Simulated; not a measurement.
# Sb (R-3m): a series of runs, part 2 of 2

The steps go on from the part before.

## 5. Relaxation of cell and atoms, PBE

File input.yaml:

```yaml
crystal:
  lattice:
    - [2.1542, 1.2437279499, 3.758]
    - [-2.1542, 1.2437279499, 3.758]
    - [0.0, -2.4874558998, 3.758]
  atoms:
    - { symbol: Sb, position: [0.76651, 0.76651, 0.76651] }
    - { symbol: Sb, position: [0.23349, 0.23349, 0.23349] }
hamiltonian:
  xc: pbe
  pseudopotentials: { kind: paw }
kpoints:
  mp_grid: { grid: [8, 8, 8] }
scf:
  occupations: { method: fermi_dirac, width: 0.05 }
output:
  forces: true
  stress: true
  write_density: true
  write_potential: true
  elf: true
  volumetric_format: npy
relax:
  f_tol: 0.01
  max_steps: 40
  cell: { stress_tol: 0.05 }
```

Potentials or basis: built-in PAW.

The run is started by

```
$ dft run input.yaml --threads 2 --pin off --max-ram 5632MiB --backend cpu --events-out ev --progress --plain --runs-dir out
```

The log of the run:

```text
Warning: RAYON_NUM_THREADS=2 ignored (pool sized by the plan → 2); use --threads N
Engine: dft, x86_64-unknown-linux-gnu
Pseudopotentials: kind: paw
Pseudopotential: Sb, paw, valence charge 15, recommended cutoff 420 eV (normal), Sb.paw
Functional definition: PBE
  parameter kappa = 0.804
  parameter beta = 0.06672455060314922
  exchange = pbe_x(kappa = kappa, mu = beta*pi^2/3)
  correlation = pbe_c(beta = beta)
Crystal: 2 atoms, lattice volume = 60.411 Å³
[... 102 lines left out ...]
  atom   2  Sb     0.00000000     0.00000000    -0.00098069
  max |Σ_I F_I| component: 1.39e-17 eV/Å
--- Stress (GPa, compression-positive) ---
       -0.002441       0.000000      -0.000000
        0.000000      -0.002441      -0.000000
       -0.000000      -0.000000       0.031137
  P = ⅓ Tr σ = 0.0088 GPa (0.088 kbar)
--- Band table (eV; the first three rows and the last of 65) ---
  k-point 0: bands = ["-20.1032", "-20.1032", "-20.0294", "-20.0294", "-20.0038", "-19.9326", "-19.9326", "-19.9255", "-19.8611", "-19.8611", "-3.0623", "4.1775", "7.3306", "7.5669", "7.5669", "11.2159", "11.8434", "11.8434", "14.5047"]
  k-point 1: bands = ["-20.0984", "-20.0957", "-20.0269", "-20.0250", "-20.0008", "-19.9360", "-19.9347", "-19.9289", "-19.8685", "-19.8662", "-2.8990", "3.5774", "7.3632", "7.5223", "7.7494", "11.1320", "11.4298", "11.5015", "13.9554"]
  k-point 2: bands = ["-20.0860", "-20.0745", "-20.0208", "-20.0127", "-19.9919", "-19.9458", "-19.9443", "-19.9354", "-19.8883", "-19.8798", "-2.4150", "2.2896", "7.3525", "7.4377", "8.1439", "10.4433", "10.6579", "10.7642", "14.2431"]
  k-point 64: bands = ["-20.0664", "-20.0664", "-20.0160", "-20.0160", "-19.9892", "-19.9419", "-19.9419", "-19.9386", "-19.9014", "-19.9014", "-1.6985", "0.5727", "8.0020", "8.0020", "8.7111", "9.5207", "9.5207", "10.3327", "16.1008"]
--- Relaxed structure (5 steps of the walk, 5 accepted, 1 SCFs on fresh bases) ---
  F+E_penalty+E_count = -12968.98601344 eV   max|allowed force component| = 9.807e-4 eV/Å   (the final SCF, on the basis selected at the relaxed cell)
  cell:  # Å, volume = 63.8517 Å³
    - [2.1893655757125683, 1.264030804492151, 3.8454313107215987]
    - [-2.1893655757125683, 1.264030804492151, 3.8454313107215987]
    - [-9.474053230619767e-34, -2.528061608984302, 3.8454313107215987]
  atoms:
    - { symbol: Sb, position: [0.7676637619269221, 0.7676637619269221, 0.7676637619269221] }
    - { symbol: Sb, position: [0.23233623807307788, 0.23233623807307788, 0.23233623807307788] }
```

v_z.tsv:

```text
# z_ang	v_es[eV]	v_tot[eV]
# format = dft-planar-average/11
# xc	pbe
# density_cutoff_ev	1680
# datasets	Sb=:simpson_from_first_knot:soft
# lattice	2.189365576	1.264030804	3.845431311
# lattice	-2.189365576	1.264030804	3.845431311
# lattice	-0.000000000	-2.528061609	3.845431311
# sites	2
# site	51	0.000000000	0.000000000	8.855994799
# site	51	0.000000000	-0.000000000	2.680299134
0.000000	5.743194e0	-3.603298e0
0.143813	5.717740e0	-3.657625e0
0.287625	5.631526e0	-3.828427e0
0.431438	5.482581e0	-4.100633e0
0.575250	5.312771e0	-4.397387e0
0.719063	5.176577e0	-4.631428e0
[... 24 lines left out ...]
4.314378	5.631526e0	-3.828427e0
4.458191	5.717740e0	-3.657625e0
```

Run time: 17 s. Hardware: 2 threads of Intel Xeon at 2.70GHz, shared host; peak memory 0.42 GiB.

Results:

| Property | Result |
| --- | --- |
| Free energy | -12968.9860 eV |
| Relaxed volume | 31.93 Å³/atom |
| Relaxed cell | a = 4.602 Å, b = 4.602 Å, c = 4.602 Å, α = 56.82°, β = 56.82°, γ = 56.82° |
| Space group after relaxing (to 0.05 Å) | R-3m (No. 166) |
| Energy gained by relaxing | 12.6 meV/atom |
| Ionic steps | 6 |
| Pressure after relaxing | 0.0 GPa |
| Band gap on the k mesh | none (metal or under the smearing width) |

The path:
| step | energy change (eV) | largest force (eV/Å) | volume (Å³) |
| --- | --- | --- | --- |
| 1 | 0.0000 | 0.1593 | 60.41 |
| 2 | -0.0101 | 0.2585 | 65.29 |
| 3 | -0.0236 | 0.0468 | 63.60 |
| 4 | -0.0242 | 0.0195 | 63.53 |
| 5 | -0.0245 | 0.0009 | 63.85 |
| 6 | -0.0251 | 0.0010 | 63.85 |

Final structure:
```cif
data_structure
_symmetry_space_group_name_H-M 'P 1'
_symmetry_Int_Tables_number 1
_cell_length_a 4.6020
_cell_length_b 4.6020
_cell_length_c 4.6020
_cell_angle_alpha 56.815
_cell_angle_beta 56.815
_cell_angle_gamma 56.815
_cell_volume 63.85
loop_
_atom_site_label
_atom_site_type_symbol
_atom_site_fract_x
_atom_site_fract_y
_atom_site_fract_z
_atom_site_occupancy
Sb1 Sb 0.76766 0.76766 0.76766 1
Sb2 Sb 0.23234 0.23234 0.23234 1
```

Caveat: the plane-wave basis is chosen anew once the cell has moved, so the energies of steps on either side of that aren't comparable.

## 6. Relaxation of cell and atoms, HSE06

Edit input.yaml of step 5 so:

```diff
@@ -9,6 +9,6 @@
 hamiltonian:
-  xc: pbe
+  xc: hse06
   pseudopotentials: { kind: paw }
 kpoints:
-  mp_grid: { grid: [8, 8, 8] }
+  mp_grid: { grid: [4, 4, 4] }
 scf:
@@ -18,6 +18,2 @@
   stress: true
-  write_density: true
-  write_potential: true
-  elf: true
-  volumetric_format: npy
 relax:
```

Potentials or basis: built-in PAW.

The run is started by

```
$ dft run input.yaml --threads 2 --pin off --max-ram 5632MiB --backend cpu --events-out ev --progress --plain --runs-dir out
```

The log of the run:

```text
Warning: RAYON_NUM_THREADS=2 ignored (pool sized by the plan → 2); use --threads N
[... 3 set-up lines as earlier in the session ...]
Functional definition: HSE06
  parameter a = 0.25
  parameter omega = 0.11/bohr
  exchange = pbe_x - a*pbe_x_sr(omega) + a*exact_x_sr(omega)
  correlation = pbe_c
Crystal: 2 atoms, lattice volume = 60.411 Å³
Basis set: ecut = 420 eV, 1195 PW (Γ), exchange–correlation on 64×64×64 points (8 copies of the dense FFT grid, shifted against one another)
[... 282 lines left out ...]
        0.028060      -0.000000      -0.000000
       -0.000000       0.028060       0.000000
       -0.000000       0.000000       0.039939
  P = ⅓ Tr σ = 0.0320 GPa (0.320 kbar)
--- Band table (eV; the first three rows and the last of 13) ---
  k-point 0: bands = ["-22.5052", "-22.5052", "-22.4147", "-22.4147", "-22.3676", "-22.2901", "-22.2901", "-22.2774", "-22.2149", "-22.2149", "-4.5320", "4.1897", "7.2883", "7.3431", "7.3431", "11.5369", "12.4742"]
  k-point 1: bands = ["-22.4888", "-22.4730", "-22.4034", "-22.3927", "-22.3559", "-22.3067", "-22.3052", "-22.2921", "-22.2401", "-22.2344", "-3.7919", "1.7567", "7.1381", "7.1968", "8.2483", "10.8730", "11.3106"]
  k-point 2: bands = ["-22.4690", "-22.4182", "-22.3867", "-22.3623", "-22.3533", "-22.3390", "-22.3305", "-22.3006", "-22.2712", "-22.2591", "-2.0315", "-1.0804", "6.9900", "7.2468", "9.1105", "9.4318", "10.1265"]
  k-point 12: bands = ["-22.4700", "-22.4700", "-22.4008", "-22.4008", "-22.3527", "-22.2982", "-22.2982", "-22.2906", "-22.2554", "-22.2554", "-3.0504", "-0.1312", "7.7431", "7.7431", "8.9185", "9.9433", "9.9433"]
  guard bands above this table: 2 of the run's 19 bands. The solve was not asked for them (output.publish_guard_bands: true or output.eigenvalues: true publishes all)
--- Relaxed structure (5 steps of the walk, 5 accepted, 1 SCFs on fresh bases) ---
  F+E_penalty+E_count = -12977.52299989 eV   max|allowed force component| = 1.877e-5 eV/Å   (the final SCF, on the basis selected at the relaxed cell)
  cell:  # Å, volume = 62.4994 Å³
    - [2.175922541119501, 1.2562694648511181, 3.810646287840002]
    - [-2.175922541119501, 1.2562694648511181, 3.810646287840002]
    - [-3.0742524765561145e-35, -2.5125389297022362, 3.810646287840002]
  atoms:
    - { symbol: Sb, position: [0.770383793017512, 0.770383793017512, 0.770383793017512] }
    - { symbol: Sb, position: [0.22961620698248808, 0.22961620698248808, 0.22961620698248808] }
```

Run time: 1.9 min. Hardware: 2 threads of Intel Xeon at 2.70GHz, shared host; peak memory 0.81 GiB.

What came out:

- Free energy: -12977.5230 eV
- Relaxed volume: 31.25 Å³/atom
- Relaxed cell: a = 4.564 Å, b = 4.564 Å, c = 4.564 Å, α = 56.94°, β = 56.94°, γ = 56.94°
- Space group after relaxing (to 0.05 Å): R-3m (No. 166)
- Energy gained by relaxing: 9.7 meV/atom
- Ionic steps: 6
- Pressure after relaxing: 0.0 GPa
- Band gap on the k mesh: 0.32 eV, direct

The path:
```csv
step,energy change (eV),largest force (eV/Å),volume (Å³)
1,0.0000,0.3247,60.41
2,-0.0060,0.3180,62.72
3,-0.0184,0.0228,62.28
4,-0.0186,0.0288,62.20
5,-0.0189,0.0001,62.50
6,-0.0193,0.0000,62.50
```

Final structure:
```
Sb
1.0
     2.17592    1.25627    3.81065
    -2.17592    1.25627    3.81065
     0.00000   -2.51254    3.81065
Sb
2
Direct
  0.77038 0.77038 0.77038
  0.22962 0.22962 0.22962
```

Caveat: the k mesh is coarse (spacing up to 0.44 Å⁻¹), so the values aren't converged, least of all with exact exchange; the plane-wave basis is chosen anew once the cell has moved, so the energies of steps on either side of that aren't comparable; spin-orbit coupling is left out, which moves the levels of the heavy elements; the PAW data sets come from PBE, with cores solved anew for the run's functional, which leaves a small shift of forces and pressure.

## 7. Summary

| task | level | cell | k mesh | smearing | mesh quality | gap on the mesh (eV) | pressure (GPa) | relaxed volume (Å³/atom) |
| --- | --- | --- | --- | --- | --- | --- | --- | --- |
| relaxation of cell and atoms | PBEsol+D4 | relaxed | 8 × 8 × 8 | fermi-dirac 0.05 eV | not flagged | none | 0.0 | 28.89 |
| relaxation of cell and atoms | RPBE+D3(BJ) | relaxed | 8 × 8 × 8 | fermi-dirac 0.05 eV | not flagged | none | 0.0 | 23.12 |
| single point | PBE | as given | 8 × 8 × 8 | gaussian 0.011 eV | not flagged | none | 2.7 | - |
| relaxation of cell and atoms | PBE | relaxed | 8 × 8 × 8 | fermi-dirac 0.05 eV | not flagged | none | 0.0 | 31.93 |
| relaxation of cell and atoms | HSE06 | relaxed | 4 × 4 × 4 | fermi-dirac 0.05 eV | coarse | 0.32 | 0.0 | 31.25 |

Alike in all rows: potentials or basis built-in PAW; no spin polarisation; cutoff (eV) 420.

Caveats: some runs use coarse meshes; the plane-wave basis is chosen anew once the cell has moved, so the energies of steps on either side of that aren't comparable (some runs); the PAW data sets come from PBE, with cores solved anew for the run's functional, which leaves a small shift of forces and pressure (some runs); pairwise dispersion overbinds metals, which lowers pressure and volume (some runs); the volume moved by over 15 % (some runs); the volume moved by -23 % from the deposited cell, more than functionals usually miss (some runs); spin-orbit coupling is left out, which moves the levels of the heavy elements (some runs).

Total energies depend on the potentials used, so only differences within one code and one set of settings carry meaning.
